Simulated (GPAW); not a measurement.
The system is Mo3Pt.

```
Pt Mo
1.0
     3.97398    0.00000    0.00000
     0.00000    3.97398    0.00000
     0.00000    0.00000    3.97398
Pt Mo
1 3
Direct
  0.00000 0.00000 0.00000
  0.50000 0.50000 0.00000
  0.50000 0.00000 0.50000
  0.00000 0.50000 0.50000
```

The cell comes from a database or a generator and needn't be the stable form of this composition.

| Quantity | Value |
| --- | --- |
| Program | GPAW 26.7.0 |
| Task | relaxation of cell and atoms |
| Functional | PBEsol |
| Dispersion | D4 |
| Potentials or basis | PAW data sets generated in the run's folder for this functional |
| Cutoff | 600 eV |
| Basis | pw |
| k mesh | 7 × 7 × 7 |
| Occupations | fermi-dirac, width 0.05 eV |
| Spin | no spin polarisation |

At the start: pressure -13.8 GPa; volume 15.69 Å³/atom.

Where does the relaxation end?

Over 4 steps the energy falls by 35.7 meV/atom and the volume is 14.89 Å³/atom (-5.1 %); space group Pm-3m (No. 221, to 0.05 Å).

The path:
```csv
step,energy change (eV),largest force (eV/Å),pressure (GPa),volume (Å³)
1,0.0000,0.0000,-13.76,62.76
2,-0.0672,0.0000,-10.29,61.86
3,-0.1424,0.0000,0.75,59.40
4,-0.1429,0.0000,-0.03,59.56
```

Final structure:
```
Pt Mo
1.0
     3.90526    0.00000    0.00000
     0.00000    3.90526    0.00000
     0.00000    0.00000    3.90526
Pt Mo
1 3
Direct
  0.00000 0.00000 0.00000
  0.50000 0.50000 0.00000
  0.50000 0.00000 0.50000
  0.00000 0.50000 0.50000
```

Caveat: the real-space grid changes only in steps as the cell moves; pairwise dispersion overbinds metals, which lowers pressure and volume.

Time and hardware: the PBEsol+D4 cell relaxation behind this (4 atoms in its input) took 3.4 min of wall time on one thread of Arm Neoverse V1. The host was shared with other jobs.
